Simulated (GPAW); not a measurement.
Runs of GPAW 26.7.0 on TaS2. The structure is hexagonal, space group P6_3/mmc (No. 194). Conventional cell: a = 3.339 Å, b = 3.339 Å, c = 12.551 Å, α = 90.00°, β = 90.00°, γ = 120.00°. Ta (site symmetry -6m2) is surrounded by 6 S at 2.47 Å. S (site symmetry 3m) is surrounded by 3 Ta at 2.47 Å. The cell is a database's computed one.

```tsv
task	level	spin	U	band path	band points	spin axis theta (degrees)	spin axis phi (degrees)	pressure (GPa)	V0 of scaled cells (Å³/atom)	B0 (GPa)	largest force (eV/Å)
equation of state	BEEF-vdW	off	-	-	-	-	-	-	(a)	(b)	-
band structure	mBEEF	SOC, no magnetisation	-	GMKGALHA,LM,KH	100	0	0	-1.1	-	-	0.28
equation of state	C09-vdW	off	-	-	-	-	-	-	20.03	(c)	-
equation of state	optPBE-vdW	off	-	-	-	-	-	-	20.81	120	-
band structure	r2SCAN+U	off	Ta d U = 8 eV	GMKGALHA,LM,KH	100	-	-	8.6	-	-	0.88
```

Alike in all rows: potentials or basis GPAW PAW data sets (gpaw-data 1.2.1), pw; cell as given; k mesh 6 × 6 × 2; cutoff (eV) 600; smearing fermi-dirac 0.05 eV; the mesh is coarse, so values aren't converged.

Q: Fill in the values left out.

A: (a) 20.66; (b) 121; (c) 131.

Caveats: all runs use coarse meshes; the PAW data sets were made with another functional, which shifts forces and pressure a little; the cell was scaled at fixed shape and fractional positions, which overstates the stiffness of a crystal with free parameters, most of all of layers and chains (some runs); spin-orbit coupling was added after a scalar SCF, so levels and gaps hold it while energy, forces, pressure and moments don't (some runs); U without spin polarisation on a metal has little footing (some runs).

Wall time of the runs with 6 atoms in the input: C09-vdW equation of state, 3.5 min; optPBE-vdW equation of state, 3.8 min; BEEF-vdW equation of state, 4 min; r2SCAN+U band structure, 7.1 min; mBEEF band structure, 7.8 min. They ran on one thread of Intel Xeon Platinum 8488C (Sapphire Rapids). Each time covers all that its run computed. The hosts were shared with other jobs, which can slow a run.
